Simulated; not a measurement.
# NbN: the cost of one run

Method: DFT PBEsol, scalar-relativistic, plane waves, PAW.

15 further runs of the same task are left out: 15 set aside as unsound or not needed. Runs told in other sessions of the task aren't counted.

**1. Starting point**

Symmetry: P6_3/mmc, No. 194, hexagonal system. Conventional cell: a = 2.958 Å, b = 2.958 Å, c = 5.509 Å, α = 90.00°, β = 90.00°, γ = 120.00°. Around Nb (site symmetry -6m2) lie 6 N at 2.19 Å. N (site symmetry -3m) is surrounded by 6 Nb at 2.19 Å.

Structure file:

```xyz
4
Lattice="2.9582 0.0000 0.0000 -1.4791 2.5619 0.0000 0.0000 0.0000 5.5089" Properties=species:S:1:pos:R:3 pbc="T T T"
Nb    0.0000    1.7079    1.3772
Nb    1.4791    0.8540    4.1317
N     0.0000    0.0000    0.0000
N     0.0000    0.0000    2.7544
```

It is the result of an earlier relaxation at this level (volume 10.44 Å³/atom; gap on the mesh: none (metal)).

**2. Plan of the line**

The energy is mapped over volume and the cell's shape.

The axes are (1) volume per atom: 7 values from 9.19 to 11.69 Å³; (2) c/a of the conventional cell: 7 values from 1.651 to 2.101.

Nothing else is relaxed (symmetry fixes all fractional coordinates). Energies count from the relaxed crystal. Points are written as (first, second).

**3. Grid point (9.19 Å³, 2.018)**

File input.yaml:

```yaml
crystal:
  lattice:
    - [2.759869917, 0.0, 0.0]
    - [-1.3799349585, 2.3901174593, 0.0]
    - [0.0, 0.0, 5.5696934795]
  atoms:
    - { symbol: Nb, position: [0.3333333333, 0.6666666667, 0.25] }
    - { symbol: Nb, position: [0.6666666667, 0.3333333333, 0.75] }
    - { symbol: "N", position: [0.0, 0.0, 0.0] }
    - { symbol: "N", position: [0.0, 0.0, 0.5] }
basis:
  ecutwfc: 520.0
kpoints:
  mp_grid: { grid: [18, 18, 8] }
hamiltonian:
  xc: pbesol
  pseudopotentials: { kind: paw, paw: { folder: soft_1 } }
scf:
  occupations: { method: gaussian, width: 0.15 }
output:
  forces: true
  stress: true
  eigenvalues: true
```

Command:

```console
> dft run input.yaml --threads 2 --pin off --max-ram 4096MiB --backend cpu --events-out ev --progress --plain --runs-dir out
```

**Question.** How long does this run take on 2 threads of Arm Neoverse N1, shared host, and how much memory does it need?

About 10 s, with a peak of 0.42 GiB.
